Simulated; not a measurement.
# Formation energy of LaB2C2

Method: PBE, scalar-relativistic; no spin polarisation; PAW, 420 eV, Γ-centred 6×6×4 mesh, 0.05 eV Gaussian smearing; PAW files: the program's generated set soft_2.

The chain of runs began from a cell as deposited in COD, expanded in volume.

Symmetry: P4_2/mmc, No. 131, tetragonal system. The conventional cell has a = 3.832 Å, b = 3.832 Å, c = 8.003 Å, α = 90.00°, β = 90.00°, γ = 90.00°. La (site symmetry -4m2) has 8 C at 2.86 Å and 8 B at 2.89 Å as nearest neighbours. B (site symmetry m2m) is surrounded by 2 C at 1.62 Å and 1 B at 1.67 Å. C (site symmetry m2m) is surrounded by 1 C at 1.43 Å and 2 B at 1.62 Å. (Shells end 15 % past the nearest neighbour.)

The elements were computed in their standard states with the same datasets, cutoff and functional. Absolute energies hang on the potentials; compare differences alone.

Energy of the relaxed cell (10 atoms, smearing extrapolated to zero): -14130.782 eV. Elements, in eV/atom: La -6250.096, B -155.914, C -250.944.

What is the formation energy?

[-14130.782 − (2 × -6250.096 + 4 × -155.914 + 4 × -250.944)] / 10 = -0.32 eV/atom, or -30 kJ per mole of atoms.

The value is for 0 K, without zero-point energy. A negative value shows stability against the elements alone, not against other compounds or structures.

Spin–orbit coupling, which matters for such heavy elements, is left out.

A run of the PBE single point behind this (10 atoms in its input) took 24 s (wall time) on 4 threads of AMD EPYC (Zen 3), with a peak memory of 0.69 GiB. The command was `dft run input.yaml --threads 4 --pin off --max-ram 8192MiB --backend cpu --events-out ev --progress --plain --runs-dir out`. The host was shared with other jobs. The program was a development build.
